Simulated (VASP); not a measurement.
Runs of VASP 6.6.1 on BeCo. It takes space group Pm-3m (No. 221, cubic). The conventional cell has a = 2.593 Å, b = 2.593 Å, c = 2.593 Å, α = 90.00°, β = 90.00°, γ = 90.00°. Around Be (site symmetry m-3m) lie 8 Co at 2.25 Å. Co (site symmetry m-3m) is surrounded by 8 Be at 2.25 Å. 

| task | cell | k mesh | cutoff (eV) | smearing | gap on the mesh (eV) | pressure (GPa) | moment (μB) |
| --- | --- | --- | --- | --- | --- | --- | --- |
| single point | Pm-3m, 8.72 Å³/atom | 16 × 16 × 16 | 520 | gaussian 0.1 eV | none | -0.1 | 0.39 |
| relaxation of cell and atoms | relaxed | 16 × 16 × 16 | 600 | gaussian 0.1 eV | none | 0.0 | 0.39 |
| single point | cell and atoms relaxed tightly for response | 16 × 16 × 16 | 520 | gaussian 0.2 eV | none | 0.0 | 0.35 |
| single point | Pm-3m, 8.85 Å³/atom | 8 × 8 × 8 | 520 | gaussian 0.1 eV | none | -3.0 | (a) |

Alike in all rows: level PBE; potentials or basis VASP PAW PBE potentials, release 64 (Be, Co); spin collinear, typed start.

Question: Fill in the values left out.

Answer: (a) 0.40.

A gap of «none» marks a metal or a gap under the smearing width.

Wall times with 2 atoms in the input: PBE single point (3 runs), 13 to 65 s each; PBE cell relaxation, 53 s. They ran on one MPI rank of Intel Xeon 6975P-C (Granite Rapids). Launch command: `mpirun -np 1 vasp_std > vasp.out`. This isn't a like-for-like benchmark. The hosts were shared with other jobs, which can slow a run.
